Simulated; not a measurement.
# CuAgO2: energy from the work of forces and stress

```xyz
4
Lattice="3.0378 -1.4044 0.0000 3.0378 1.4044 0.0000 -1.8135 0.0000 5.5858" Properties=species:S:1:pos:R:3 pbc="T T T"
Cu    2.1310    0.0000    2.7929
Ag    0.0000    0.0000    0.0000
O    -0.3824    0.0000    3.9045
O     4.6445    0.0000    1.6813
```

Method: DFT PBEsol, scalar-relativistic, plane waves, PAW.

Plane waves to 420 eV, a k mesh through Γ of 16×16×8 on the computed 4-atom cell and Gaussian smearing (0.10 eV); no spin polarisation.

At the start the stress (GPa, compression positive, xx yy zz yz xz xy) is -3.49 -3.10 -5.48 0.00 2.00 0.00 and the forces (eV/Å) are Cu1 (0.00, 0.00, 0.00); Ag2 (0.00, 0.00, 0.00); O3 (-0.30, 0.00, 0.29); O4 (0.30, 0.00, -0.29). Each variant moves atoms by u and then strains the cell by ε, so an atom ends at (r + u)(1 + ε); shears are tensor components, each standing twice in ε. The starting volume is 47.66 Å³.

Variant 1: strain (xx yy zz yz xz xy, %) 4.81 3.48 3.14 -0.24 0.39 -0.23, moves (Å) O3 (0.206, -0.285, -0.038); O4 (-0.206, 0.285, 0.038). There the stress is -14.52 -9.76 -14.84 8.11 -0.03 6.21 GPa and the forces (eV/Å) are Cu1 (0.00, 0.00, 0.00); Ag2 (0.00, 0.00, 0.00); O3 (-0.53, 1.16, 0.51); O4 (0.53, -1.16, -0.51).

Variant 2: strain (xx yy zz yz xz xy, %) 4.43 5.79 -3.89 0.00 -4.40 0.00, moves (Å) O3 (0.348, 0.000, -0.060); O4 (-0.348, 0.000, 0.060). There the stress is -15.20 -20.20 -13.10 0.00 -4.14 0.00 GPa and the forces (eV/Å) are Cu1 (0.00, 0.00, 0.00); Ag2 (0.00, 0.00, 0.00); O3 (-0.98, 0.00, -0.04); O4 (0.98, 0.00, 0.04).

Variant 3: strain (xx yy zz yz xz xy, %) -0.36 0.26 1.45 0.00 0.16 0.00, moves (Å) O3 (0.140, 0.000, -0.021); O4 (-0.140, 0.000, 0.021). There the stress is -8.69 -8.17 -13.45 0.00 -0.42 0.00 GPa and the forces (eV/Å) are Cu1 (0.00, 0.00, 0.00); Ag2 (0.00, 0.00, 0.00); O3 (-0.81, 0.00, -0.10); O4 (0.81, 0.00, 0.10).

Task: Estimate each change of free energy from forces and stresses by the trapezoid rule along the path (r + tu)(1 + tε), t from 0 to 1, and compare with the computed change.

Result: The derivative of the energy along the path is −F·u(1 + tε) for the atoms and −V σ(1 + tε)⁻¹ : ε for the cell, with F, σ and V taken at t (σ positive in compression; 1 eV/Å³ = 160.2 GPa). Averaging t = 0 and t = 1 gives, in meV per atom:
```tsv
variant	work on atoms	work on cell	sum	computed
1	137.1	78.8	215.8	278.9
2	119.4	42.6	162.1	178.3
3	40.0	9.4	49.4	50.2
```

The rule is exact for a quadratic energy surface and overshoots a term ct³ by c/2, so the difference between the last two columns measures the net anharmonic part along the path (terms of opposite sign can cancel, and the finite basis adds a little): 2 to 23 % here. The largest difference belongs to a path far outside the harmonic range.

Spin polarisation was left out, and a magnetic state may lie lower.

Cost: 4 runs of about 4 core-minutes in all, on Arm Neoverse V2 (shared hosts).